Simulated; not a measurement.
(110) slab cut from the bulk of LiAu, 15 Å of vacuum:

```xyz
10
Lattice="3.1230 0.0000 0.0000 0.0000 4.4166 0.0000 0.0000 0.0000 23.8331" Properties=species:S:1:pos:R:3 pbc="T T T"
Au    1.5615    0.0000    7.5000
Li    0.0000    2.2083    7.5000
Au    1.5615    2.2083    9.7083
Li    0.0000    0.0000    9.7083
Au    1.5615    0.0000   11.9166
Li    0.0000    2.2083   11.9166
Au    1.5615    2.2083   14.1248
Li    0.0000    0.0000   14.1248
Au    1.5615    0.0000   16.3331
Li    0.0000    2.2083   16.3331
```

Method: DFT PBE, scalar-relativistic, plane waves, PAW. Settings: cutoff 420 eV, Γ-centred mesh 11×8×1 on the computed 10-atom cell, Gaussian smearing of 0.10 eV; no spin polarisation. The cell repeats along c with a dipole correction in the vacuum.

This base run converges in 8 iterations with a largest force of 0.241 eV/Å and a work function of 4.14 eV on the top face.

Settings are then changed, some of them on purpose to poor values; changes count from the base run, and γ keeps the base's bulk energy.

(1) What does each change do? occupations fixed; no dipole correction, vacuum of 15 Å; cutoff 700 eV; the slab 3 repeats of the bulk cell thinner; occupations fermi-dirac 0.3 eV; cutoff 360 eV; occupations methfessel-paxton 0.2 eV; functional r2SCAN (500 eV).

Spin-orbit coupling is left out, which matters for the bands of heavy elements. LiAu comes from a database of computed cells and wasn't matched to a measured crystal.

## Answers

(1) 
```
                                     change                                              outcome  SCF iterations  ΔE at zero smearing (meV/atom)  Δγ (J/m²)  Δφ top (eV)  largest force (eV/Å)
                          occupations fixed  converged (band overlap at count, metallic iterate)              10                           +41.6     +0.242        -0.96                 0.148
       no dipole correction, vacuum of 15 Å                                            converged               8                             0.0      0.000                              0.241
                              cutoff 700 eV                                            converged               8                            -0.9                    0.00                 0.241
the slab 3 repeats of the bulk cell thinner                                            converged               6                          +169.1     -0.005        -0.27                 0.176
             occupations fermi-dirac 0.3 eV                                            converged               8                            +0.3     +0.001        +0.12                 0.244
                              cutoff 360 eV                 converged (cutoff below recommended)               8                            +1.2                    0.00                 0.240
       occupations methfessel-paxton 0.2 eV                                            converged               8                             0.0      0.000         0.00                 0.243
                 functional r2SCAN (500 eV)                                            converged               9                                                    0.00                 0.385
```

Wall-clock times: PBE cell relaxation (2 atoms), 6.6 s; PBE single point (8 runs, 4 to 10 atoms), 10 to 76 s each; r2SCAN single point (10 atoms), 92 s. They ran on 2 threads of Arm Neoverse V1. Launch command: `dft run input.yaml --threads 2 --pin off --max-ram 5632MiB --backend cpu --events-out ev --progress --plain --runs-dir out`. The times give a sense of scale, and aren't a controlled comparison. The hosts were shared with other jobs. The program was a development build.
